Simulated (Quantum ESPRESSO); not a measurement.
# SrFeO3 (Pm-3m) in Quantum ESPRESSO: equation of state

Aim: energy against volume of SrFeO3 in PBEsol, for its equilibrium volume and stiffness.

Program: Quantum ESPRESSO 7.5. These are calculated values, not measurements. Logs are shortened: lines on timing, memory, paths and dates and some standing lists are left out, and cuts for length are marked.

**1. Starting point**

The structure is cubic, space group Pm-3m (No. 221). Conventional cell: a = 3.829 Å, b = 3.829 Å, c = 3.829 Å, α = 90.00°, β = 90.00°, γ = 90.00°. Sr (site symmetry m-3m) has 12 O at 2.71 Å as nearest neighbours. Fe (site symmetry m-3m) has 6 O at 1.91 Å as nearest neighbours. Around O (site symmetry 4/mmm) lie 2 Fe at 1.91 Å.

The cell is a database's computed one.

**2. Single point, PBEsol, collinear spin, ferromagnetic start, 10.55 Å³/atom**

The input, pw.in:

```
&CONTROL
  calculation = 'scf'
  prefix = 'pwscf'
  outdir = './tmp'
  pseudo_dir = './pseudo'
  tstress = .true.
  disk_io = 'nowf'
/
&SYSTEM
  ibrav = 0
  nat = 5
  ntyp = 3
  ecutwfc = 56
  ecutrho = 448
  nbnd = 34
  occupations = 'smearing'
  smearing = 'fd'
  degauss = 0.00367493
  nspin = 2
  starting_magnetization(1) = 0
  starting_magnetization(2) = 0.1875
  starting_magnetization(3) = 0
/
&ELECTRONS
  conv_thr = 1d-09
  electron_maxstep = 120
  mixing_beta = 0.3
/
ATOMIC_SPECIES
Sr    87.6200 sr_pbesol_v1.uspp.F.UPF
Fe    55.8450 fe_pbesol_v1.5.uspp.F.UPF
O     15.9990 o_pbesol_v1.2.uspp.F.UPF
CELL_PARAMETERS angstrom
   3.7506528048    0.0000000000    0.0000000000
   0.0000000000    3.7506528048    0.0000000000
   0.0000000000    0.0000000000    3.7506528048
ATOMIC_POSITIONS crystal
Sr     0.0000000000    0.0000000000    0.0000000000
Fe     0.5000000000    0.5000000000    0.5000000000
O      0.5000000000    0.5000000000    0.0000000000
O      0.5000000000    0.0000000000    0.5000000000
O      0.0000000000    0.5000000000    0.5000000000
K_POINTS automatic
7 7 7 0 0 0
```

Potentials or basis: GBRV 1.5 PBEsol.

On the command line:

```bash
> OMP_NUM_THREADS=1 mpirun -n 2 pw.x -nk 2 -in pw.in > pw.out
```

pw.out:

```text
This program is part of the open-source Quantum ESPRESSO suite
     for quantum simulation of materials; please cite
[... 13 lines left out ...]
     --------------------
     sticks:   dense  smooth     PW     G-vecs:    dense   smooth      PW
     Sum        1789     885    261                57243    20197    3239

     Using Slab Decomposition

     bravais-lattice index     =            0
     lattice parameter (alat)  =       7.0877  a.u.
     unit-cell volume          =     356.0551 (a.u.)^3
     number of atoms/cell      =            5
     number of atomic types    =            3
     number of electrons       =        44.00
     number of Kohn-Sham states=           34
     kinetic-energy cutoff     =      56.0000  Ry
     charge density cutoff     =     448.0000  Ry
     scf convergence threshold =      1.0E-09
     mixing beta               =       0.3000
     number of iterations used =            8  plain     mixing
     Exchange-correlation= SLA  PW   PSX  PSC
                           (   1   4  10   8   0   0   0)

     celldm(1)=   7.087707  celldm(2)=   0.000000  celldm(3)=   0.000000
     celldm(4)=   0.000000  celldm(5)=   0.000000  celldm(6)=   0.000000

     crystal axes: (cart. coord. in units of alat)
               a(1) = (   1.000000   0.000000   0.000000 )
               a(2) = (   0.000000   1.000000   0.000000 )
               a(3) = (   0.000000   0.000000   1.000000 )

     reciprocal axes: (cart. coord. in units 2 pi/alat)
               b(1) = (  1.000000  0.000000  0.000000 )
               b(2) = (  0.000000  1.000000  0.000000 )
               b(3) = (  0.000000  0.000000  1.000000 )

     PseudoPot. # 1 for Sr read from file:
     sr_pbesol_v1.uspp.F.UPF
     Pseudo is Ultrasoft + core correction, Zval = 10.0
     Generated by new atomic code, or converted to UPF format
     Using radial grid of  883 points,  6 beta functions with:
                l(1) =   0
                l(2) =   0
                l(3) =   1
                l(4) =   1
                l(5) =   2
                l(6) =   2
     Q(r) pseudized with  6 coefficients,  rinner =    1.400   1.400   1.400
                                                       1.400   1.400

     PseudoPot. # 2 for Fe read from file:
     fe_pbesol_v1.5.uspp.F.UPF
     Pseudo is Ultrasoft + core correction, Zval = 16.0
     Generated by new atomic code, or converted to UPF format
     Using radial grid of  861 points,  6 beta functions with:
                l(1) =   0
                l(2) =   0
                l(3) =   1
                l(4) =   1
                l(5) =   2
                l(6) =   2
     Q(r) pseudized with  8 coefficients,  rinner =    1.000   1.000   1.000
                                                       1.000   1.000

     PseudoPot. # 3 for O  read from file:
     o_pbesol_v1.2.uspp.F.UPF
     Pseudo is Ultrasoft + core correction, Zval =  6.0
     Generated by new atomic code, or converted to UPF format
     Using radial grid of  737 points,  5 beta functions with:
                l(1) =   0
                l(2) =   0
                l(3) =   1
                l(4) =   1
                l(5) =   2
     Q(r) pseudized with  8 coefficients,  rinner =    0.900   0.900   0.900
                                                       0.900   0.900

     atomic species   valence    mass     pseudopotential
     Sr               10.00    87.62000     Sr( 1.00)
     Fe               16.00    55.84500     Fe( 1.00)
     O                 6.00    15.99900     O ( 1.00)

     Starting magnetic structure
     atomic species   magnetization
     Sr              0.000
     Fe              0.188
     O               0.000

     48 Sym. Ops., with inversion, found

   Cartesian axes

     site n.     atom                  positions (alat units)
         1        Sr     tau(   1) = (   0.0000000   0.0000000   0.0000000  )
         2        Fe     tau(   2) = (   0.5000000   0.5000000   0.5000000  )
         3        O      tau(   3) = (   0.5000000   0.5000000   0.0000000  )
[... 44 lines left out ...]

     negative rho (up, down):  3.267E-02 3.259E-02

     Magnetic moment per site  (integrated on atomic sphere of radius R)
     atom   1 (R=0.292)  charge=  7.4635  magn=  0.0116
     atom   2 (R=0.206)  charge= 12.7683  magn=  2.4604
     atom   3 (R=0.206)  charge=  5.1785  magn=  0.1434
     atom   4 (R=0.206)  charge=  5.1785  magn=  0.1434
     atom   5 (R=0.206)  charge=  5.1785  magn=  0.1434

     End of self-consistent calculation

 ------ SPIN UP ------------

          k = 0.0000 0.0000 0.0000 (  2517 PWs)   bands (ev):

   -77.9091 -44.0385 -44.0385 -44.0385 -20.8092  -7.2232  -5.5727  -5.5727
    -2.8897  -2.8897  -2.8897   7.0048   7.0048   7.0048   8.3207   8.3207
     8.3207   9.6937   9.6937   9.6937   9.9526   9.9526  10.5855  10.5855
    10.5855  16.8600  16.8600  18.4954  19.7898  19.7898  19.7898  23.4086
    29.1897  29.1897

          k = 0.0000 0.0000 0.1429 (  2505 PWs)   bands (ev):

   -77.9091 -44.0389 -44.0384 -44.0384 -20.8005  -7.2185  -5.6545  -5.5623
    -2.8709  -2.8709  -2.7350   6.4954   6.9778   6.9778   8.0454   8.0454
     8.3270   9.4342   9.4874   9.8738   9.8738   9.9591  10.6225  10.6225
    11.3118  17.2418  17.2641  18.9879  19.8173  20.1093  20.1093  23.7229
    28.9378  29.1152

          k = 0.0000 0.0000 0.2857 (  2521 PWs)   bands (ev):
[... 129 lines left out ...]
   -77.9093 -44.0400 -44.0400 -44.0392 -20.7072  -6.1748  -5.8945  -5.7416
    -3.1208  -2.9677  -2.8302   4.7241   5.1628   5.7491   5.9432   6.4275
     6.4299  10.3000  10.3725  10.7618  10.8097  10.8943  10.9542  13.8254
    14.8607  19.3676  19.6734  19.7126  20.9157  21.8629  23.4213  25.7821
    26.1769  26.8799

          k = 0.4286 0.4286 0.4286 (  2497 PWs)   bands (ev):

   -77.9094 -44.0399 -44.0399 -44.0399 -20.6955  -5.9005  -5.7228  -5.7228
    -3.2442  -3.2442  -3.1164   4.5241   5.1677   5.1677   6.1705   6.2786
     6.2786  10.8372  10.8372  10.9312  10.9424  10.9797  10.9797  14.8532
    14.8532  18.9760  19.0323  19.0323  21.6996  21.6996  22.9381  26.4834
    26.8100  26.8100

 ------ SPIN DOWN ----------

          k = 0.0000 0.0000 0.0000 (  2517 PWs)   bands (ev):

   -74.5507 -40.7887 -40.7887 -40.7887 -20.7960  -6.9543  -5.2520  -5.2520
    -2.8704  -2.8704  -2.8704   7.2178   7.2178   7.2178  10.0625  10.0625
    10.0625  10.8493  10.8493  10.8493  11.1182  11.1182  11.1182  12.5877
    12.5877  16.9601  16.9601  18.6592  19.9598  19.9598  19.9598  24.2826
    29.4609  29.4609

          k = 0.0000 0.0000 0.1429 (  2505 PWs)   bands (ev):

   -74.5507 -40.7893 -40.7886 -40.7886 -20.7874  -6.9541  -5.3477  -5.2413
    -2.8519  -2.8519  -2.7010   6.9065   7.2126   7.2126   9.5924   9.5924
     9.8459  10.1866  10.6011  10.6011  11.1319  11.7871  11.7871  12.5927
    13.2727  17.3415  17.3796  19.1607  19.9614  20.2660  20.2660  24.5676
    29.2201  29.3886

          k = 0.0000 0.0000 0.2857 (  2521 PWs)   bands (ev):
[... 129 lines left out ...]
   -74.5509 -40.7912 -40.7912 -40.7900 -20.6955  -5.9136  -5.6325  -5.4559
    -3.0916  -2.9179  -2.7829   5.0663   6.2640   6.6517   6.8580   7.4678
     7.4734  10.7377  10.7904  11.2794  13.1264  13.1461  13.2156  15.6156
    16.5929  19.4417  19.7757  19.8178  21.0159  21.9234  23.5354  26.0344
    26.4018  27.1652

          k = 0.4286 0.4286 0.4286 (  2497 PWs)   bands (ev):

   -74.5509 -40.7911 -40.7911 -40.7911 -20.6840  -5.6307  -5.4424  -5.4424
    -3.2100  -3.2100  -3.0757   4.7563   6.2712   6.2712   7.1631   7.3017
     7.3017  11.2372  11.2372  11.3453  13.3051  13.3230  13.3230  16.5830
    16.5830  19.0584  19.1181  19.1181  21.7514  21.7514  23.0122  26.7347
    27.0410  27.0410

     the Fermi energy is    11.9431 ev

!    total energy              =    -417.27312331 Ry
     estimated scf accuracy    <          5.0E-10 Ry
     smearing contrib. (-TS)   =      -0.00081196 Ry
     internal energy E=F+TS    =    -417.27231135 Ry

     The total energy is F=E-TS. E is the sum of the following terms:
     one-electron contribution =    -194.24564490 Ry
     hartree contribution      =     122.93208608 Ry
     xc contribution           =     -68.87124533 Ry
     ewald contribution        =    -277.08750720 Ry

     total magnetization       =     3.21 Bohr mag/cell
     absolute magnetization    =     3.30 Bohr mag/cell

     convergence has been achieved in  12 iterations

     Computing stress (Cartesian axis) and pressure

     negative rho (up, down):  3.267E-02 3.259E-02
          total   stress  (Ry/bohr**3)                   (kbar)     P=       44.28
   0.00030102   0.00000000   0.00000000           44.28        0.00        0.00
   0.00000000   0.00030102   0.00000000            0.00       44.28        0.00
   0.00000000   0.00000000   0.00030102            0.00        0.00       44.28

=------------------------------------------------------------------------------=
   JOB DONE.
=------------------------------------------------------------------------------=
```

Wall time 32 s (2 MPI ranks of Intel Xeon 6975P-C (Granite Rapids), shared host); peak memory 0.4 GiB.

Results:

- Free energy: -5677.2901 eV
- Pressure: 4.4 GPa
- Band gap on the k mesh: none (metal or under the smearing width)
- Net moment: 3.21 μB per cell
- Absolute moment: 3.30 μB per cell
- Site moments: Sr +0.01; Fe +2.46; O +0.14 μB
- Valence electrons inside the program's atomic spheres: Sr 7.46; Fe 12.77; O 5.18

Caveat: a cell with one magnetic atom can't hold antiferromagnetic order, which such compounds often take; semilocal functionals often make such compounds metallic where correlation or magnetic order opens a gap, which also shifts bond lengths.

**3. Single point, PBEsol, collinear spin, ferromagnetic start, 10.78 Å³/atom**

Edit pw.in of step 2 so:

```diff
@@ -33,5 +33,5 @@
 CELL_PARAMETERS angstrom
-   3.7506528048    0.0000000000    0.0000000000
-   0.0000000000    3.7506528048    0.0000000000
-   0.0000000000    0.0000000000    3.7506528048
+   3.7770667230    0.0000000000    0.0000000000
+   0.0000000000    3.7770667230    0.0000000000
+   0.0000000000    0.0000000000    3.7770667230
 ATOMIC_POSITIONS crystal
```

Potentials or basis: GBRV 1.5 PBEsol.

On the command line:

```bash
> OMP_NUM_THREADS=1 mpirun -n 2 pw.x -nk 2 -in pw.in > pw.out
```

Run time: 41 s. Hardware: 2 MPI ranks of Intel Xeon 6975P-C (Granite Rapids), shared host; peak memory 0.4 GiB.

Results (log left out):

```
Free energy                                           : -5677.3080 eV
Pressure                                              : 0.5 GPa
Band gap on the k mesh                                : none (metal or under the smearing width)
Net moment                                            : 3.24 μB per cell
Absolute moment                                       : 3.34 μB per cell
Site moments                                          : Sr +0.01; Fe +2.50; O +0.14 μB
Valence electrons inside the program's atomic spheres : Sr 7.49; Fe 12.80; O 5.20
```

Caveat: a cell with one magnetic atom can't hold antiferromagnetic order, which such compounds often take; semilocal functionals often make such compounds metallic where correlation or magnetic order opens a gap, which also shifts bond lengths.

**4. Single point, PBEsol, collinear spin, ferromagnetic start, 11.00 Å³/atom**

Edit pw.in of step 3 so:

```diff
@@ -33,5 +33,5 @@
 CELL_PARAMETERS angstrom
-   3.7770667230    0.0000000000    0.0000000000
-   0.0000000000    3.7770667230    0.0000000000
-   0.0000000000    0.0000000000    3.7770667230
+   3.8031162822    0.0000000000    0.0000000000
+   0.0000000000    3.8031162822    0.0000000000
+   0.0000000000    0.0000000000    3.8031162822
 ATOMIC_POSITIONS crystal
```

On the command line:

```bash
> OMP_NUM_THREADS=1 mpirun -n 2 pw.x -nk 2 -in pw.in > pw.out
```

Wall time 36 s (2 MPI ranks of Intel Xeon 6975P-C (Granite Rapids), shared host); peak memory 0.42 GiB.

Results (log left out):

- Free energy: -5677.3008 eV
- Pressure: -2.7 GPa
- Band gap on the k mesh: none (metal or under the smearing width)
- Net moment: 3.33 μB per cell
- Absolute moment: 3.42 μB per cell
- Site moments: Sr +0.01; Fe +2.58; O +0.15 μB
- Valence electrons inside the program's atomic spheres: Sr 7.51; Fe 12.83; O 5.22

Caveat: a cell with one magnetic atom can't hold antiferromagnetic order, which such compounds often take; semilocal functionals often make such compounds metallic where correlation or magnetic order opens a gap, which also shifts bond lengths.

**5. Single point, PBEsol, collinear spin, ferromagnetic start, 11.23 Å³/atom**

Edit pw.in of step 4 so:

```diff
@@ -33,5 +33,5 @@
 CELL_PARAMETERS angstrom
-   3.8031162822    0.0000000000    0.0000000000
-   0.0000000000    3.8031162822    0.0000000000
-   0.0000000000    0.0000000000    3.8031162822
+   3.8288137933    0.0000000000    0.0000000000
+   0.0000000000    3.8288137933    0.0000000000
+   0.0000000000    0.0000000000    3.8288137933
 ATOMIC_POSITIONS crystal
```

On the command line:

```bash
> OMP_NUM_THREADS=1 mpirun -n 2 pw.x -nk 2 -in pw.in > pw.out
```

Wall time 37 s (2 MPI ranks of Intel Xeon 6975P-C (Granite Rapids), shared host); peak memory 0.42 GiB.

It converged, with:

* Free energy: -5677.2759 eV
* Pressure: -4.5 GPa
* Band gap on the k mesh: none (metal or under the smearing width)
* Net moment: 3.60 μB per cell
* Absolute moment: 3.66 μB per cell
* Site moments: Sr +0.01; Fe +2.77; O +0.16 μB
* Valence electrons inside the program's atomic spheres: Sr 7.53; Fe 12.85; O 5.24

Caveat: a cell with one magnetic atom can't hold antiferromagnetic order, which such compounds often take; semilocal functionals often make such compounds metallic where correlation or magnetic order opens a gap, which also shifts bond lengths.

**6. Single point, PBEsol, collinear spin, ferromagnetic start, 11.45 Å³/atom**

Edit pw.in of step 5 so:

```diff
@@ -33,5 +33,5 @@
 CELL_PARAMETERS angstrom
-   3.8288137933    0.0000000000    0.0000000000
-   0.0000000000    3.8288137933    0.0000000000
-   0.0000000000    0.0000000000    3.8288137933
+   3.8541709150    0.0000000000    0.0000000000
+   0.0000000000    3.8541709150    0.0000000000
+   0.0000000000    0.0000000000    3.8541709150
 ATOMIC_POSITIONS crystal
```

Potentials or basis: GBRV 1.5 PBEsol.

On the command line:

```bash
> OMP_NUM_THREADS=1 mpirun -n 2 pw.x -nk 2 -in pw.in > pw.out
```

It took 40 s on 2 MPI ranks of Intel Xeon 6975P-C (Granite Rapids), shared host; peak memory 0.42 GiB.

Results (log left out):

```
Free energy                                           : -5677.2385 eV
Pressure                                              : -6.7 GPa
Band gap on the k mesh                                : none (metal or under the smearing width)
Net moment                                            : 3.76 μB per cell
Absolute moment                                       : 3.81 μB per cell
Site moments                                          : Sr +0.01; Fe +2.88; O +0.18 μB
Valence electrons inside the program's atomic spheres : Sr 7.55; Fe 12.87; O 5.26
```

Caveat: a cell with one magnetic atom can't hold antiferromagnetic order, which such compounds often take; semilocal functionals often make such compounds metallic where correlation or magnetic order opens a gap, which also shifts bond lengths.

**7. Single point, PBEsol, collinear spin, ferromagnetic start, 11.67 Å³/atom**

Edit pw.in of step 6 so:

```diff
@@ -33,5 +33,5 @@
 CELL_PARAMETERS angstrom
-   3.8541709150    0.0000000000    0.0000000000
-   0.0000000000    3.8541709150    0.0000000000
-   0.0000000000    0.0000000000    3.8541709150
+   3.8791987002    0.0000000000    0.0000000000
+   0.0000000000    3.8791987002    0.0000000000
+   0.0000000000    0.0000000000    3.8791987002
 ATOMIC_POSITIONS crystal
```

On the command line:

```bash
> OMP_NUM_THREADS=1 mpirun -n 2 pw.x -nk 2 -in pw.in > pw.out
```

Run time: 48 s. Hardware: 2 MPI ranks of Intel Xeon 6975P-C (Granite Rapids), shared host; peak memory 0.42 GiB.

It converged, with:

- Free energy: -5677.1838 eV
- Pressure: -9.2 GPa
- Band gap on the k mesh: none (metal or under the smearing width)
- Net moment: 3.80 μB per cell
- Absolute moment: 3.85 μB per cell
- Site moments: Sr +0.01; Fe +2.92; O +0.18 μB
- Valence electrons inside the program's atomic spheres: Sr 7.57; Fe 12.90; O 5.28

Caveat: a cell with one magnetic atom can't hold antiferromagnetic order, which such compounds often take; semilocal functionals often make such compounds metallic where correlation or magnetic order opens a gap, which also shifts bond lengths.

**8. Single point, PBEsol, collinear spin, ferromagnetic start, 11.90 Å³/atom**

Edit pw.in of step 7 so:

```diff
@@ -33,5 +33,5 @@
 CELL_PARAMETERS angstrom
-   3.8791987002    0.0000000000    0.0000000000
-   0.0000000000    3.8791987002    0.0000000000
-   0.0000000000    0.0000000000    3.8791987002
+   3.9039076383    0.0000000000    0.0000000000
+   0.0000000000    3.9039076383    0.0000000000
+   0.0000000000    0.0000000000    3.9039076383
 ATOMIC_POSITIONS crystal
```

On the command line:

```bash
> OMP_NUM_THREADS=1 mpirun -n 2 pw.x -nk 2 -in pw.in > pw.out
```

Run time: 36 s. Hardware: 2 MPI ranks of Intel Xeon 6975P-C (Granite Rapids), shared host; peak memory 0.44 GiB.

Results (log left out):

```
Free energy                                           : -5677.1118 eV
Pressure                                              : -11.6 GPa
Band gap on the k mesh                                : none (metal or under the smearing width)
Net moment                                            : 3.82 μB per cell
Absolute moment                                       : 3.87 μB per cell
Site moments                                          : Sr +0.01; Fe +2.95; O +0.17 μB
Valence electrons inside the program's atomic spheres : Sr 7.59; Fe 12.92; O 5.30
```

Caveat: a cell with one magnetic atom can't hold antiferromagnetic order, which such compounds often take; semilocal functionals often make such compounds metallic where correlation or magnetic order opens a gap, which also shifts bond lengths.

**9. Equation of state, PBEsol, collinear spin, ferromagnetic start**

Potentials or basis: GBRV 1.5 PBEsol.

This step only gathers the single runs of the series.

What came out:

- Equilibrium volume: 10.83 Å³/atom
- Bulk modulus: 135 GPa
- Pressure derivative of the bulk modulus: 3.2 (rough: it moves with the points fitted)

Energy against volume, from the lowest point:
```
volume (Å³/atom)  energy (meV/atom)
          10.552               3.59
          10.777               0.00
          11.001               1.46
          11.226               6.42
          11.450              13.91
          11.675              24.84
          11.899              39.24
```
